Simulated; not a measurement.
**MnRh: the effect of functional**

The system is MnRh.

```xyz
2
Lattice="2.7414 0.0000 0.0000 0.0000 2.7414 0.0000 0.0000 0.0000 3.5119" Properties=species:S:1:pos:R:3 pbc="T T T"
Rh    1.3707    1.3707    1.7559
Mn    0.0000    0.0000    0.0000
```

The cell isn't the ideal one: volume scaled by 0.96.

Alike in all runs:

```yaml
Program: an electronic-structure code
Task: single point
Potentials_or_basis: built-in PAW
k_mesh: 10 × 10 × 8
Occupations: fermi-dirac, width 0.05 eV
Spin: collinear spin, ferromagnetic start
Starting_moments: "[0.6, 4.0] μB"
```

```csv
functional,cutoff,pressure (GPa),moment (μB)
LDA,420 eV (not typed: the program's choice for these potentials),-13.2,2.72
PBEsol,420 eV (not typed: the program's choice for these potentials),-2.7,3.09
r2SCAN,500 eV (not typed: the program's choice for these potentials),?,?
```

What does the run with functional r2SCAN give?

Pressure 12.1 GPa; moment 3.88 μB.

Caveats: the PAW data sets come from PBE, with cores solved anew for the run's functional, which leaves a small shift of forces and pressure; the magnetic or orbital state may not be the lowest (some runs).

Wall time of the runs with 2 atoms in the input: PBEsol single point, 34 s; r2SCAN single point, 36 s; LDA single point, 40 s. They ran on one thread of Intel Xeon at 2.3 GHz. The times give a sense of scale, and aren't a controlled comparison. The hosts were shared with other jobs. The program was a development build.
